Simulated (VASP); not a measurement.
# MgO, phonons at the zone centre: which settings are enough?

MgO, Fm-3m (no. 225), 2 atoms in the cell. PBE, zone-centre phonons; PAW potentials Mg, O (PBE set). VASP 6.6.1.

Wanted: optical modes within 2 cm⁻¹.

Geometry: relaxed with this functional.

POSCAR:
```
MgO
1.0
    0.0000000000      2.1224049086      2.1224049086
    2.1224049086      0.0000000000      2.1224049086
    2.1224049086      2.1224049086      0.0000000000
Mg O
1 1
Direct
    0.0000000000      0.0000000000      0.0000000000
    0.5000000000      0.5000000000      0.5000000000
```

The series start from Plane-wave cutoff (eV): 520; k mesh: 8x8x8; Precision mode: Accurate; Electronic algorithm: Normal; Extra support grid: no. Each series keeps the choices made before it, and each single choice may use up half of a tolerance.

## Plane-wave cutoff (eV)

| Plane-wave cutoff (eV) | Optical modes, largest deviation (cm⁻¹) | SCF iterations | Time (s) |
|---|---|---|---|
| 320 | 6.7 | 37 | 5.6 |
| 400 | 0.6 | 37 | 7.3 |
| 520 | 1.0 | 37 | 7.8 |
| 600 | 0.8 | 36 | 7.5 |
| 720 (reference) | 0.0 | 36 | 12 |

Chosen: 400, the loosest value from which every tighter one stays within half of the tolerance.

## k mesh

| k mesh | Optical modes, largest deviation (cm⁻¹) | SCF iterations | Time (s) |
|---|---|---|---|
| 4x4x4 | 1.0 | 35 | 4.4 |
| 6x6x6 | 0.1 | 37 | 5.0 |
| 8x8x8 | 0.0 | 37 | 7.3 |
| 12x12x12 (reference) | 0.0 | 37 | 11 |

Chosen: 4x4x4.

## Precision mode

| Precision mode | Optical modes, largest deviation (cm⁻¹) | SCF iterations | Time (s) |
|---|---|---|---|
| Accurate | 0.0 | 35 | 4.4 |
| Normal | 0.7 | 37 | 3.2 |
| Single | 3.2 | 35 | 3.2 |

Chosen: Accurate; no other choice that stays within half of the tolerance saves 30 % of the time.

## Electronic algorithm

| Electronic algorithm | Optical modes, largest deviation (cm⁻¹) | SCF iterations | Time (s) |
|---|---|---|---|
| Normal | 0.0 | 35 | 4.4 |
| Fast | 0.3 | 41 | 4.3 |
| All | 0.2 | 46 | 8.2 |

Chosen: Normal.

## Extra support grid

| Extra support grid | Optical modes, largest deviation (cm⁻¹) | SCF iterations | Time (s) |
|---|---|---|---|
| no | 0.0 | 35 | 4.4 |
| yes | 0.4 | 35 | 7.8 |

Chosen: no.

## All choices together

| Input | Optical modes, largest deviation (cm⁻¹) | Time (s) |
|---|---|---|
| program defaults, k mesh 6x6x6 (naive) | 1.3 | 1.7 |
| chosen settings | 0.4 | 4.4 |
| reference settings throughout | 0.0 | 24 |

The tolerance is met.

The naive input against the chosen one: 6 × 6 × 6 k points instead of 4 × 4 × 4; PREC left to the program instead of Accurate; ENCUT left to the program instead of 400; EDIFF left to the program instead of 1e-7; ISMEAR left to the program instead of 0; SIGMA left to the program instead of 0.02; LREAL left to the program instead of no; LASPH left to the program instead of yes.

Values of the reference run: Optical modes: 372.5, 372.5, 372.5 cm⁻¹.

## The input

INCAR:
```
SYSTEM = MgO
PREC = Accurate
ENCUT = 400
EDIFF = 1E-7
ISMEAR = 0
SIGMA = 0.02
LREAL = .FALSE.
LASPH = .TRUE.
ALGO = Normal
NELM = 120
LWAVE = .FALSE.
LCHARG = .FALSE.
GGA = PE
IBRION = 6
NFREE = 2
POTIM = 0.015
NSW = 1
ISIF = 2
KPAR = 2
ADDGRID = .FALSE.
```

KPOINTS:
```
Automatic mesh
0
Gamma
  4 4 4
  0 0 0
```

Commands:
```
cat potpaw_PBE.64/Mg/POTCAR potpaw_PBE.64/O/POTCAR > POTCAR
mpirun -np 2 vasp_std > vasp.out
```

The naive input happens to agree within the tolerance here, in 1.7 s.

Limits: the long-range field of polar modes isn't in these frequencies, so the longitudinal modes come out as transverse ones; the cell was relaxed beforehand at a higher cutoff and on a dense mesh; whether these settings would do for relaxing it wasn't tried.

The chosen input took VASP 6.6.1 4.4 s on 2 cores (Intel Xeon 6975P-C (Granite Rapids)), a shared host.

## An input that fails: too few electronic steps

The SCF loop stops at its limit of 4 steps, so the numbers aren't converged.

Changes against the starting input:
```
- NELM = 120
+ NELM = 4
```
